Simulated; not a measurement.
The cell is COD entry 2310909, as deposited and not checked against the literature; nothing was relaxed.

TlSbTe2: DFT, PBE, PAW with the program's default frozen-core files, scalar-relativistic.

Command: `dft run input.yaml --threads 1 --pin off --max-ram 4096MiB --backend cpu --events-out ev --progress --plain --runs-dir out` The run took 58 s on 1 thread of Arm Neoverse V2 (shared host), peak memory 0.67 GiB.

```yaml
crystal:
  lattice:
    - [2.2124994778, 1.2773871691, 7.76767]
    - [-2.2124994778, 1.2773871691, 7.76767]
    - [0.0, -2.5547743382, 7.76767]
  atoms:
    - { symbol: Tl, position: [0.0, 0.0, 0.0] }
    - { symbol: Sb, position: [0.5, 0.5, 0.5] }
    - { symbol: Te, position: [0.243, 0.243, 0.243] }
    - { symbol: Te, position: [0.757, 0.757, 0.757] }
kpoints:
  mp_grid: { grid: [9, 9, 9] }
  band_path:
    path:
      - [0.0, 0.0, 0.0]
      - [0.5, 0.5, 0.5]
      - [0.8153043056, 0.1846956944, 0.5]
      - [0.5, -0.1846956944, 0.1846956944]
      - [0.5, 0.0, 0.0]
      - [0.0, 0.0, 0.0]
      - [0.3423478472, -0.3423478472, 0.0]
      - [0.6576521528, 0.0, 0.3423478472]
      - [0.5, 0.0, 0.5]
    npoints: 14
scf:
  occupations: { method: fermi_dirac, width: 0.05 }
hamiltonian:
  xc: pbe
  pseudopotentials: { kind: paw }
output:
  forces: true
  stress: true
  eigenvalues: true
  efg: { contact_densities: true }
  populations: true
  bader: true
  dos: { projected: true, de: 0.2, e_range: [-14, 8] }
  write_density: true
  write_potential: true
  elf: true
  volumetric_format: npy
```

Output:

```
basis.fft_grid_basis auto: the FFT boxes are laid along the combinations [[1, -1, 0], [0, 1, 0], [0, -1, 1]] of the cell's own vectors, 4.425, 8.177 and 4.425 Å long. The dense box has 30×60×30 points. Along the cell's own vectors, as sized, it would have 60×60×60, 4.00 times as many. Of the 12 symmetry operations that the crystal satisfies within crystal.symmetry.tolerance (time reversal apart; of a slab, those that keep its plane) the dense box along the cell's own vectors carries 12, and the one as laid loses 8 of those. basis.fft_grid_basis: typed keeps the cell's own vectors: state it where this run's energies or levels are differenced outside the engine with another run's, or held beside a run that keeps those vectors. Those combinations have planes normal to reciprocal vector 3, as the cell's own vectors have. Each planar average written beside output.write_density, output.write_potential has a row for each plane of the box: 30. The volumetric files lie along those combinations, not along the cell's own vectors: a cube or XSF file states them, and fields.json those of NumPy files.
Sb, Te, Tl: output.efg is read without spin–orbit coupling, which moves field gradients at and beside such atoms by some per cent and up to a factor of two; PAW files take it under magnetization.noncollinear and magnetization.spin_orbit
Engine: dft
Pseudopotentials: kind: paw
Pseudopotential: Tl, paw, valence charge 13, recommended cutoff 420 eV (normal)
Pseudopotential: Sb, paw, valence charge 15, recommended cutoff 420 eV (normal)
Pseudopotential: Te, paw, valence charge 16, recommended cutoff 420 eV (normal)
Functional definition: PBE
  parameter kappa = 0.804
  parameter beta = 0.06672455060314922
  exchange = pbe_x(kappa = kappa, mu = beta*pi^2/3)
  correlation = pbe_c(beta = beta)
Crystal: 4 atoms, lattice volume = 131.719 Å³
Basis set: ecut = 420 eV, 2587 PW (Γ), FFT grids on a1−a2, a2, −a2+a3, exchange–correlation on 60×120×60 points (8 copies of the dense FFT grid, shifted against one another)
Bands: 36, of which v1, the nominal top of the filled ones, is band 30 counted from 1 (29 counted from 0)
Symmetry: 12 space group operations
Space group: R-3m (ITA 166), of the structure as read, at distance tolerance 5.1e-5 Å
k-points: 85 of 729
Non-local potential: Tl, projectors of the file, l = 0: 2, l = 1: 2, l = 2: 2, l = 3: 1
Non-local potential: Sb, projectors of the file, l = 0: 2, l = 1: 2, l = 2: 2, l = 3: 2
Non-local potential: Te, projectors of the file, l = 0: 2, l = 1: 2, l = 2: 2, l = 3: 2
PAW form: soft (Blöchl's): semilocal exchange-correlation on the pseudo side does not see the compensation charge
PAW one-centre angular grid: Tl, 590 points (default); XC on 64 Gauss nodes
PAW one-centre angular grid: Sb, 590 points (default); XC on 64 Gauss nodes
PAW one-centre angular grid: Te, 590 points (default); XC on 64 Gauss nodes
Initial density: superposition of atomic densities (neutral atoms: chi_scale 0, normalization atom), corrected by the library's trained network
Initial wavefunctions: pseudopotential atomic-orbital guess
Functional: x = pbe(κ = 0.804, μ = 0.2195149727645171), c = pbe(β = 0.06672455060314922)
SCF iter   1: F=—  HF=-31889.422720 eV  |F-HF|=—  |Δ(HF+E_count)|=         —  Δρ=7.82e-4  dr2=1.55e-3  ethr=1.77e-3  ⟨swp⟩=8.2  Hψ=13460  notcnv=0
preconditioner: auto → Resta (q_TF=auto, 2.393 Å⁻¹)  ε∞=4.1  [insulator: Δε(μ)=0.276 eV  Ē_g=10.042 eV  σ=0.050 eV  W_gap=0.54  n_scr=28 (ndim 8)  ℏωp=17.7 eV  f_vac=0.019  D(μ)=0.04/eV (n_scr^D=0)  ε∞_Penn≈4.1]
SCF iter   2: F=—  HF=-31889.419232 eV  |F-HF|=—  |Δ(HF+E_count)|=   3.49e-3  Δρ=4.62e-4  dr2=2.63e-4  ethr=2.58e-6  ⟨swp⟩=2.6  Hψ=6467  notcnv=0  defer=4
SCF iter   3: F=—  HF=-31889.419370 eV  |F-HF|=—  |Δ(HF+E_count)|=   1.39e-4  Δρ=2.07e-4  dr2=5.21e-5  ethr=4.38e-7  ⟨swp⟩=2.0  Hψ=4723  notcnv=0  defer=4
SCF iter   4: F=—  HF=-31889.419441 eV  |F-HF|=—  |Δ(HF+E_count)|=   7.02e-5  Δρ=7.21e-5  dr2=1.04e-5  ethr=8.68e-8  ⟨swp⟩=2.0  Hψ=4026  notcnv=0  defer=4
SCF iter   5: F=—  HF=-31889.419453 eV  |F-HF|=—  |Δ(HF+E_count)|=   1.29e-5  Δρ=2.14e-5  dr2=7.44e-7  ethr=1.73e-8  ⟨swp⟩=2.0  Hψ=4255  notcnv=0  defer=4
SCF iter   6: F=-31889.419454 eV  HF=-31889.419454 eV  |F-HF|=3.45e-8  |Δ(HF+E_count)|=   7.26e-7  Δρ=5.57e-6  dr2=5.91e-8  ethr=1.67e-10  ⟨swp⟩=10.3  Hψ=23952  notcnv=0
SCF 1 converged in 6 iterations: F = -31889.419454 eV  dr2 = 5.91e-8
  greatest PAW one-centre occupation: 0.998 electrons in one spin orbital (limit 2), on the Te atom at site 3 (counted from 0), in its partial waves of l = 2
NSCF: frozen V_eff on 113 k-points
SCF converged after 6 iterations
Free energy (F): -31889.419454 eV
Harris-Foulkes:  -31889.419454 eV  (|F-HF|=3.45e-8)
Internal energy: -31889.419087 eV  (E = F + TS)
E sigma→0 (E₀):  -31889.419271 eV
Entropy (-TS):   -0.000367 eV (-0.092 meV/atom)
Fermi energy:    9.035320 eV
--- Per-component energies (eV) ---
  E_band       = -715.503737
  E_kinetic    = 899.578003
  E_local      = -5208.392057  (includes V_loc(G=0)·N_el)
  E_nonlocal   = 58.056620
  E_hartree    = 2752.146082
  E_xc         = -617.965136
  E_vxc        = -446.608842  (∫ρ·V_xc dr)
  E_paw        = -24061.453867  (= ΣΔE_a)
  E_vpaw       = -1522.425399  (= ΣTr[D̂ρ^β])
  E_aug_tail   = -0.000316  (compensation charges beyond the density's cutoff)
  E_ewald      = -5711.388418
  E_smearing   = -0.000367  (= −TS)
  E_closure    = 0.000000  (closes the sum)
  Σ components = -31889.419454   (vs F -31889.419454, Δ=0.00e0)
--- Forces (eV/Å), atoms counted from 1 ---
  atom   1  Tl     0.00000000     0.00000000     0.00000000
  atom   2  Sb     0.00000000     0.00000000     0.00000000
  atom   3  Te     0.00000000    -0.00000000    -0.29514946
  atom   4  Te    -0.00000000     0.00000000     0.29514946
  max |Σ_I F_I| component: 1.36e-28 eV/Å
--- Stress (GPa, compression-positive) ---
        1.570728       0.000000       0.000000
        0.000000       1.570728       0.000000
        0.000000       0.000000       1.073788
  P = ⅓ Tr σ = 1.4051 GPa (14.051 kbar)
--- PAW observables at the nuclei: V_zz in 10²¹ V/m², potentials from the cell's mean, atoms counted from 1 ---
  atom   1  Tl V_zz =    -4.727427   η = 0.0000   by run symmetry: allowed
            electrostatic potential = -17132.116834 V   contact ρ = 15283897.023252 e/Å³
  atom   2  Sb V_zz =    -0.626180   η = 0.0000   by run symmetry: allowed
            electrostatic potential = -8408.316757 V   contact ρ = 1350184.909552 e/Å³
  atom   3  Te V_zz =    +1.085510   η = 0.0000   by run symmetry: allowed
            electrostatic potential = -8648.524615 V   contact ρ = 1468746.765784 e/Å³
  atom   4  Te V_zz =    +1.085510   η = 0.0000   by run symmetry: allowed
            electrostatic potential = -8648.524615 V   contact ρ = 1468746.765784 e/Å³
--- Band table (eV; the first three rows and the last of 85) ---
  k-point 0: bands = ["-27.8810", "-27.8810", "-27.8805", "-27.8805", "-27.8796", "-27.8794", "-27.8761", "-27.8761", "-27.8758", "-27.8758", "-20.7549", "-20.7549", "-20.7526", "-20.7494", "-20.7494", "-3.8153", "-2.3668", "-2.3668", "-2.3245", "-2.3234", "-2.3082", "-2.3082", "0.2730", "3.8497", "6.6609", "6.8284", "6.8284", "7.6328", "7.6328", "9.0404", "9.0528", "9.6114", "9.6114", "13.0887", "13.3567", "13.3567"]
  k-point 1: bands = ["-27.8810", "-27.8810", "-27.8805", "-27.8805", "-27.8796", "-27.8793", "-27.8761", "-27.8760", "-27.8758", "-27.8757", "-20.7549", "-20.7545", "-20.7525", "-20.7497", "-20.7495", "-3.7148", "-2.5065", "-2.3611", "-2.3269", "-2.3178", "-2.3076", "-2.1195", "0.3094", "3.5393", "6.4147", "6.5997", "6.6282", "7.4136", "7.5633", "8.3120", "9.7411", "9.8810", "10.5473", "12.4480", "12.9728", "13.1630"]
  k-point 2: bands = ["-27.8810", "-27.8810", "-27.8807", "-27.8805", "-27.8794", "-27.8792", "-27.8760", "-27.8758", "-27.8757", "-27.8755", "-20.7551", "-20.7537", "-20.7519", "-20.7504", "-20.7495", "-3.4292", "-2.6008", "-2.3504", "-2.3342", "-2.3025", "-2.3023", "-1.8946", "0.3194", "3.0521", "5.1343", "6.1760", "6.4746", "7.3498", "7.5071", "8.1490", "9.9689", "10.4305", "10.5592", "12.6784", "12.9187", "13.1721"]
  k-point 84: bands = ["-27.8810", "-27.8810", "-27.8806", "-27.8805", "-27.8795", "-27.8794", "-27.8761", "-27.8760", "-27.8759", "-27.8758", "-20.7549", "-20.7545", "-20.7524", "-20.7497", "-20.7495", "-3.5955", "-2.6184", "-2.3661", "-2.3610", "-2.3090", "-2.3079", "-2.3076", "0.9641", "2.8921", "6.0204", "6.5279", "6.7313", "7.6851", "8.1841", "8.5675", "9.6831", "9.9009", "9.9018", "12.4777", "12.8326", "12.8376"]
--- Löwdin populations: 4 sites ---
  site symbol       q [e]
     0     Tl     13.1355
     1     Sb     14.6695
     2     Te     16.0365
     3     Te     16.0365
  spilling = 0.002031 (of n_electrons = 60.000000)
--- Bader charges: 4 sites ---
  site symbol  charge [e]  shift [e]
     0     Tl      0.3676     0.0000
     1     Sb      0.5896     0.0000
     2     Te     -0.4786     0.0000
     3     Te     -0.4786     0.0000
  estimated error of the sums over rays = 4.4e-4 e
```

populations.tsv:

```
# site	symbol	l	j	q
# orbitals = lowdin
# n_electrons = 60.000000
# spilling = 0.002031
0	Tl	0_6S	-	1.854461
0	Tl	1_6P	-	1.290770
0	Tl	2_5D	-	9.990300
1	Sb	0_5S	-	1.947449
1	Sb	1_5P	-	2.722731
1	Sb	2_4D	-	9.999348
2	Te	0_5S	-	1.803564
2	Te	1_5P	-	4.234647
2	Te	2_4D	-	9.998336
3	Te	0_5S	-	1.803564
3	Te	1_5P	-	4.234647
3	Te	2_4D	-	9.998336
```

bader_charges.tsv:

```
# site	symbol	x_ang	y_ang	z_ang	partial_charge_e	electrons	volume_ang3	relative_density_drop	shared_charge_e	partial_wave_shift_e
# quadrature_error_electrons = 4.4e-4
0	Tl	0.0000	0.0000	0.0000	0.36763	80.63237	30.42	-	0.36763	0.00000
1	Sb	0.0000	0.0000	11.6515	0.58961	50.41039	26.65	-	0.58961	0.00000
2	Te	0.0000	0.0000	5.6626	-0.47863	52.47863	37.33	-	-0.47863	0.00000
3	Te	0.0000	0.0000	17.6404	-0.47861	52.47861	37.33	-	-0.47861	0.00000
```
